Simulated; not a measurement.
# BaC2: what symmetry allows forces and stress to be

```xyz
3
Lattice="-2.2035 2.2035 3.6345 2.2035 -2.2035 3.6345 2.2035 2.2035 -3.6345" Properties=species:S:1:pos:R:3 pbc="T T T"
Ba    0.0000    0.0000    0.0000
C     0.0000    0.0000    4.2670
C     0.0450    0.0000    3.0020
```

Computed with an electronic-structure code, DFT PBEsol, scalar-relativistic, plane waves, PAW.

Settings: cutoff 420 eV, Γ-centred mesh 10×10×10 on the computed 3-atom cell, Gaussian smearing of 0.02 eV; no spin polarisation.

This distorted cell has space group Cm, with 2 operations.

Task: Without a calculation: in which directions can each atom feel a force?

Result: A force must be left unchanged by every operation that keeps its atom in place, so it lies in the space that those operations leave fixed. Atoms that the group maps onto each other feel forces of one size.
| atom | site symmetry | operations at the site | equivalent to atom | allowed force (Cartesian) |
| --- | --- | --- | --- | --- |
| Ba1 | m | 2 | 1 | in the plane normal to (0.00, 1.00, 0.00) |
| C2 | m | 2 | 2 | in the plane normal to (0.00, 1.00, 0.00) |
| C3 | m | 2 | 3 | in the plane normal to (0.00, 1.00, 0.00) |

That leaves 6 independent force components of 9, tied by 2 conditions that the forces sum to zero, so 4 remain. A relaxation in this cell that keeps the symmetry moves the atoms in these directions alone.

Task: And the stress tensor?

Result: It must be invariant under the point group, which leaves 4 independent components: yz, xy vanish.

Task: Do the computed values obey this?

Result: Yes. Forces (eV/Å):
```
Ba1  0.031  0.000  0.000
C2   0.011  0.000 -0.121
C3  -0.041  0.000  0.121
```

Stress (GPa, compression positive, xx yy zz yz xz xy): -2.15 -2.15 -2.76 0.00 -0.21 0.00. The program imposes the same operations on density, forces and stress, so this confirms the analysis and is no independent test of the calculation.

The PBEsol single point behind this (3 atoms in its input) needed 18 s of wall time on one thread (processor not recorded). Launch command: `dft run input.yaml --threads 1 --pin off --max-ram 1331MiB --backend cpu --events-out ev --progress --plain --runs-dir out`. The program was a development build.
